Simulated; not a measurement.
Starting structure of a cell relaxation (symmetry kept):

```
Y Mn O
1.0
     3.60536    0.00000    0.00000
    -1.80268    3.12234    0.00000
     0.00000    0.00000   11.30519
Y Mn O
2 2 6
Direct
  0.00000 0.00000 0.00000
  0.00000 0.00000 0.50000
  0.33333 0.66667 0.25000
  0.66667 0.33333 0.75000
  0.00000 0.00000 0.25000
  0.00000 0.00000 0.75000
  0.33333 0.66667 0.08442
  0.66667 0.33333 0.58442
  0.33333 0.66667 0.41558
  0.66667 0.33333 0.91558
```

Level of theory: DFT PBE+D3(BJ), scalar-relativistic, plane waves, PAW.

Settings: cutoff 420 eV, Γ-centred mesh 12×12×4 on the computed 10-atom cell, Gaussian smearing of 0.10 eV; collinear spin from starting moments 0 0 3.46 3.46 0 0 0 0 0 0 μB.

Problem. What does it relax to?

Solution. The volume decreases by 0.20 Å³/atom to 12.53 Å³/atom, and the energy falls by 1.6 meV/atom. The cell ends with a moment of 8.00 μB (only this magnetic start was tried). Final structure:
```xyz
10
Lattice="3.5844 0.0000 0.0000 -1.7922 3.1042 0.0000 0.0000 0.0000 11.2575" Properties=species:S:1:pos:R:3 pbc="T T T"
Y     0.0000    0.0000    0.0000
Y     0.0000    0.0000    5.6288
Mn    0.0000    2.0694    2.8144
Mn    1.7922    1.0347    8.4431
O     0.0000    0.0000    2.8144
O     0.0000    0.0000    8.4431
O     0.0000    2.0694    0.9497
O     1.7922    1.0347    6.5785
O     0.0000    2.0694    4.6790
O     1.7922    1.0347   10.3078
```

Moments started parallel, and an antiferromagnetic order may lie lower. An atom lies near a switch of its D3 coefficient C6 between reference coordination numbers, so the dispersion energy changes steeply there and can make or shift the minimum.

Cost: 1 run of about 7.6 core-minutes, on Arm Neoverse V1 (shared hosts).